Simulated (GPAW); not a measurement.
The system is GaAs.

```
As Ga
1.0
     3.99359    0.00000    0.00000
    -1.99680    3.45855    0.00000
     0.00000    0.00000    6.58611
As Ga
2 2
Cartesian
  1.9968 1.1529 5.7564
  0.0000 2.3057 2.4633
  1.9968 1.1529 3.2929
  0.0000 2.3057 6.5860
```

Measurements of this composition are mostly on another form, of space group No. 216.

Base run:

```yaml
Program: GPAW 26.7.0
Functional: PBEsol
Potentials_or_basis: PAW data sets generated in the run's folder for this functional
Cutoff: 500 eV
Basis: pw
k_mesh: 6 × 6 × 4
Occupations: fermi-dirac, width 0.001 eV
Spin: no spin polarisation
```

Its results: band gap on the k mesh 0.46 eV, direct; electronic dielectric tensor (diagonal) 14.97, 14.97, 13.47.

Question: The run is repeated on the same cell with these changes: functional from PBEsol to AM05. What comes out?

Answer: Band gap on the k mesh 0.52 eV, direct; electronic dielectric tensor (diagonal) 13.63, 13.63, 12.80.

Caveats: the gap is small at this level, which inflates the dielectric constant; the long-wavelength limit can be off by a per cent or two; an odd mesh through Γ misses points on the zone boundary, where band edges often lie.

Run times: of two timed runs behind this (inputs of 4 atoms), the shorter took 8.3 min of wall time and the longer 8.4 min, on one thread of Arm Neoverse V1. The hosts were shared, so the times are rough.
